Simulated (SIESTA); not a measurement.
The system is MoN2.

```xyz
6
Lattice="5.3647 -1.8690 0.0000 5.3647 1.8690 0.0000 -1.5858 0.0000 3.8732" Properties=species:S:1:pos:R:3 pbc="T T T"
Mo    6.1302    0.0000    1.1923
Mo    3.0134    0.0000    2.6809
N     4.9368    0.0000    3.2725
N     4.2068    0.0000    0.6007
N     8.0594    0.0000    2.1556
N     1.0842    0.0000    1.7177
```

The cell comes from a database or a generator and needn't be the stable form of this composition.

Base run:

| Item | Value |
| --- | --- |
| Program | SIESTA 5.4.2 |
| Functional | PBEsol |
| Potentials or basis | PseudoDojo 0.4 standard (PBEsol files) |
| Basis | DZ (energy shift 0.003 Ry; two zetas on semicore shells) |
| Grid cutoff | 800 Ry |
| Energy shift | 0.003 Ry |
| k mesh | 8 × 8 × 7 |
| Occupations | fermi-dirac, width 0.05 eV |
| Spin | no spin polarisation |

Its results: band gap on the k mesh none (metal or under the smearing width); pressure -0.8 GPa; largest force 0.820 eV/Å.

**Question.** The run is repeated on the same cell with these changes: basis from DZ (energy shift 0.003 Ry; two zetas on semicore shells) to TZP (energy shift 0.003 Ry; two zetas on semicore shells). What comes out?

**Answer.** Band gap on the k mesh none (metal or under the smearing width); pressure -3.6 GPa; largest force 0.262 eV/Å.

Caveats: the basis of atomic orbitals isn't converged, which shifts pressures, moduli and gaps; the basis has no polarisation orbitals (some runs).

Run times: of two timed runs behind this (PBEsol band structure; inputs of 6 atoms), the shorter took 83 s of wall time and the longer 5 min, on one thread of Arm Neoverse V2. Launch command of the longer: `siesta < MoN2.fdf > MoN2.out 2>&1`. The hosts were shared, so the times are rough.
